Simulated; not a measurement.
Geometry optimisation: input, command and trajectory.

```yaml
crystal:
  lattice:
    - [5.730934, 0.038728, 0.025737]
    - [0.038728, 5.333092, 0.15485]
    - [0.025737, 0.15485, 5.866328]
  atoms:
    - { symbol: Ba, position: [0.2212181502, 0.5418751705, 0.0936939615] }
    - { symbol: Ba, position: [0.3206303397, 0.2067634425, 0.6022557302] }
    - { symbol: Hf, position: [0.7516764783, 0.6594614564, 0.6100345982] }
    - { symbol: Hf, position: [0.6313718398, 0.0251478863, 0.1285639311] }
    - { symbol: "N", position: [0.8089600436, 0.0937143983, 0.5396509711] }
    - { symbol: "N", position: [0.1736078131, 0.7043872427, 0.6476287407] }
    - { symbol: "N", position: [0.7576754518, 0.4726642978, 0.1831971215] }
    - { symbol: "N", position: [0.9989020157, 0.995361355, 0.8998884351] }
  symmetry: { detect: false }
basis:
  ecutwfc: 500
kpoints:
  mp_grid: { grid: [2, 3, 2], shift: [0.5, 0.0, 0.5] }
hamiltonian:
  xc: r2scan
scf:
  occupations: { method: gaussian, width: 0.1 }
  lower_state_search: "off"
output:
  forces: true
  stress: true
  eigenvalues: true
relax:
  adjacent_minimum: "off"
  f_tol: 0.04
  max_steps: 70
  cell: { stress_tol: 0.3 }
```

```bash
dft run input.yaml --threads 2 --pin off --max-ram 4096MiB --backend cpu --events-out ev --progress --plain --runs-dir out
```

The calculation used an electronic-structure code, DFT r2SCAN, scalar-relativistic, plane waves, PAW.

Of 16 frames 10 are shown, positions in Å and forces in eV/Å; the SCF threshold varies from step to step. Steps run on the plane waves of an earlier cell, with a Pulay correction in the pressure. The basis is chosen afresh for the last frame, the zero of the energies, and can be on the way; energy and pressure step there, also at an unchanged geometry.

```xyz
8
Lattice="5.7309 0.0387 0.0257 0.0387 5.3331 0.1548 0.0257 0.1548 5.8663" Properties=species:S:1:pos:R:3:forces:R:3 pbc="T T T" step=1 free_energy_over_end_meV_per_atom=1941.32 pressure_GPa=-17.20
Ba    1.2912    2.9129    0.6392   -1.8770    0.9040   -0.0700
Ba    1.8610    1.2084    3.5733   -1.9780   -1.5440    0.1410
Hf    4.3490    3.6405    3.7001    4.7910    3.3650   -0.8240
Hf    3.6226    0.1785    0.7743    7.2460    1.6190   -0.0320
N     4.6536    0.6147    3.2011   -2.2730   -2.6890   -0.2080
N     1.0389    3.8636    3.9127   -1.2910   -1.4750   -0.7830
N     4.3652    2.5785    1.1674   -2.3290   -0.2270    0.2510
N     5.7863    5.4864    5.4589   -2.2900    0.0490    1.5250
8
Lattice="5.5424 -0.0365 0.0300 -0.0309 5.1362 0.1027 0.0281 0.0948 5.7485" Properties=species:S:1:pos:R:3:forces:R:3 pbc="T T T" step=3 free_energy_over_end_meV_per_atom=910.48 pressure_GPa=-8.60
Ba    1.1206    2.8302    0.5919   -0.9950    0.4980   -0.0030
Ba    1.6805    1.0237    3.5033   -1.3250   -1.1280   -0.2000
Hf    4.4085    3.5504    3.5565    3.6800    1.1500    0.2950
Hf    3.8653    0.2086    0.7622    3.5200    2.1080    0.4290
N     4.3923    0.3819    3.1072   -1.3340   -1.5060   -2.0370
N     0.8888    3.5913    3.7486   -1.1340   -1.6380   -1.6190
N     4.0751    2.4176    1.1312   -1.5020   -0.1410   -0.0530
N     5.4091    5.1778    5.4163   -0.9100    0.6550    3.1890
8
Lattice="5.5157 -0.0786 -0.0161 -0.0702 5.0164 -0.0116 -0.0190 -0.0317 5.6629" Properties=species:S:1:pos:R:3:forces:R:3 pbc="T T T" step=4 free_energy_over_end_meV_per_atom=597.52 pressure_GPa=-4.18
Ba    1.0294    2.7747    0.4799   -0.3410    0.3460    0.1250
Ba    1.5874    0.7993    3.4068   -1.0260   -0.8250   -0.2510
Hf    4.3557    3.2796    3.2790    2.0690   -0.1070   -0.3520
Hf    3.9440    0.2595    0.8081    1.6140    1.4310    1.0480
N     4.3197    0.2230    2.9450   -0.8480   -0.7600   -2.1140
N     0.8080    3.3151    3.5195   -0.6830   -1.1980   -1.4490
N     3.9821    2.4435    1.1458   -0.9690    0.3310    0.3210
N     5.3689    4.9787    5.2786    0.1840    0.7800    2.6730
8
Lattice="5.5061 -0.1493 -0.1077 -0.1374 4.9278 -0.1254 -0.1141 -0.1601 5.6967" Properties=species:S:1:pos:R:3:forces:R:3 pbc="T T T" step=6 free_energy_over_end_meV_per_atom=339.01 pressure_GPa=2.18
Ba    0.9564    2.8494    0.3887    0.4140   -0.2970    0.0280
Ba    1.3901    0.4913    3.3854    0.2560    0.3000    0.0090
Hf    4.2761    2.9833    2.9965   -0.1130   -0.7090    0.0300
Hf    4.0214    0.3014    0.8597   -0.4580    0.5870   -1.0430
N     4.2097    0.0711    2.7889    0.0660   -0.4990    0.5720
N     0.7019    2.9769    3.2982   -0.5760   -0.2570   -0.8230
N     3.8260    2.4056    1.0660   -0.2560    0.3390   -0.3430
N     5.3684    4.8613    5.3560    0.6660    0.5360    1.5700
8
Lattice="5.5665 -0.1181 -0.0933 -0.1074 4.8956 -0.0995 -0.0987 -0.1341 5.7495" Properties=species:S:1:pos:R:3:forces:R:3 pbc="T T T" step=8 free_energy_over_end_meV_per_atom=236.23 pressure_GPa=1.21
Ba    1.0772    2.8702    0.3972    0.3140   -0.2450    0.0660
Ba    1.3355    0.4327    3.4558    0.2080    0.2500    0.0570
Hf    4.2787    2.9087    2.9478   -0.1100   -0.5070    0.1020
Hf    4.1453    0.3909    0.8973    0.1490   -0.0860   -0.8980
N     4.1751    0.0804    2.8751   -0.2280    0.0470    0.1170
N     0.6333    2.8950    3.2055   -0.4020   -0.0890   -0.3920
N     3.8641    2.4822    1.0010    0.0730    0.2220   -0.2450
N     5.6900    5.0029    5.7182   -0.0030    0.4080    1.1930
8
Lattice="5.6394 -0.0836 -0.0587 -0.0741 4.8936 -0.0519 -0.0622 -0.0812 5.7273" Properties=species:S:1:pos:R:3:forces:R:3 pbc="T T T" step=9 free_energy_over_end_meV_per_atom=193.81 pressure_GPa=-0.77
Ba    1.1750    2.8736    0.4367    0.1360    0.0090    0.0990
Ba    1.3439    0.4595    3.4776   -0.0670   -0.0350   -0.1250
Hf    4.3423    2.9155    2.9661    0.0190   -0.1890   -0.2270
Hf    4.2399    0.4370    0.8824    0.5540   -0.1200   -0.2230
N     4.1844    0.1265    2.8998   -0.2180    0.1250   -0.0840
N     0.6164    2.9106    3.1697   -0.2660   -0.0890   -0.1210
N     3.9642    2.5497    0.9870    0.0950    0.1390   -0.1280
N     5.9316    5.1401    5.9340   -0.2530    0.1610    0.8090
8
Lattice="6.0035 -0.0450 0.0188 -0.0330 4.7602 0.0179 0.0217 0.0074 5.1729" Properties=species:S:1:pos:R:3:forces:R:3 pbc="T T T" step=11 free_energy_over_end_meV_per_atom=100.08 pressure_GPa=-0.22
Ba    1.4296    2.8253    0.4306    0.0260    0.0470   -0.0970
Ba    1.4408    0.4461    3.0657    0.0830   -0.0350    0.0460
Hf    4.6490    2.8239    2.8454   -0.1270   -0.3260    0.4210
Hf    4.6537    0.4564    0.7293    0.3330   -0.3710   -0.4960
N     4.3812    0.2467    2.7877   -0.0410    0.3850    0.3390
N     0.5261    2.8228    2.9318    0.1600    0.0320    0.2650
N     4.3384    2.6268    0.7960   -0.0410    0.3260   -0.4640
N     6.5401    5.1790    5.7325   -0.3920   -0.0570   -0.0140
8
Lattice="6.3604 -0.0502 0.0087 -0.0350 4.6517 -0.0009 0.0154 -0.0007 4.6317" Properties=species:S:1:pos:R:3:forces:R:3 pbc="T T T" step=13 free_energy_over_end_meV_per_atom=3.76 pressure_GPa=0.69
Ba    1.5660    2.7448    0.3925   -0.0970    0.0180    0.1290
Ba    1.5843    0.4181    2.7258   -0.0520   -0.0230   -0.0020
Hf    4.9379    2.6872    2.7071    0.0710   -0.0950    0.2230
Hf    4.9651    0.3699    0.4421   -0.2770   -0.1780   -0.1820
N     4.6218    0.3367    2.6895    0.1170    0.1120    0.2380
N     0.4739    2.7351    2.7226    0.0090    0.0620   -0.0580
N     4.6118    2.6604    0.4469    0.0420    0.1080   -0.2030
N     6.8320    5.0192    5.0707    0.1870   -0.0050   -0.1450
8
Lattice="6.4161 -0.0458 0.0001 -0.0309 4.6956 -0.0001 0.0070 0.0023 4.6067" Properties=species:S:1:pos:R:3:forces:R:3 pbc="T T T" step=14 free_energy_over_end_meV_per_atom=-0.20 pressure_GPa=-0.24
Ba    1.5519    2.7692    0.4044    0.0450    0.0050    0.0040
Ba    1.5707    0.4230    2.7082    0.0450   -0.0050   -0.0020
Hf    4.9956    2.7098    2.7105   -0.0780    0.0070    0.0080
Hf    5.0060    0.3612    0.4085   -0.0720    0.0050   -0.0060
N     4.6890    0.3595    2.7069    0.0180   -0.0030    0.0140
N     0.4747    2.7668    2.7102    0.0060    0.0000   -0.0110
N     4.6714    2.7059    0.4055    0.0110   -0.0030    0.0010
N     6.8771    5.0705    5.0136    0.0230   -0.0060   -0.0070
8
Lattice="6.4108 -0.0285 -0.0027 -0.0150 4.6947 -0.0014 0.0046 0.0013 4.5935" Properties=species:S:1:pos:R:3:forces:R:3 pbc="T T T" step=16 free_energy_over_end_meV_per_atom=0.00 pressure_GPa=0.03
Ba    1.5666    2.7634    0.4025   -0.0040   -0.0010    0.0000
Ba    1.5762    0.4166    2.7000   -0.0030    0.0000    0.0010
Hf    4.9948    2.7289    2.7001    0.0010   -0.0010   -0.0040
Hf    5.0003    0.3810    0.4041    0.0010   -0.0010   -0.0050
N     4.6834    0.3789    2.6987   -0.0030    0.0030    0.0040
N     0.4807    2.7625    2.7003    0.0060   -0.0010    0.0000
N     4.6731    2.7256    0.4013    0.0000    0.0030    0.0040
N     6.8867    5.0820    4.9937    0.0010   -0.0010    0.0000
```

It took 4.2 min on 2 threads of AMD EPYC 7R43 64-Core Processor (Zen 3) (shared host), peak memory 0.82 GiB.

The k mesh is coarse. Spin–orbit coupling is left out, which can shift energies with elements as heavy as these.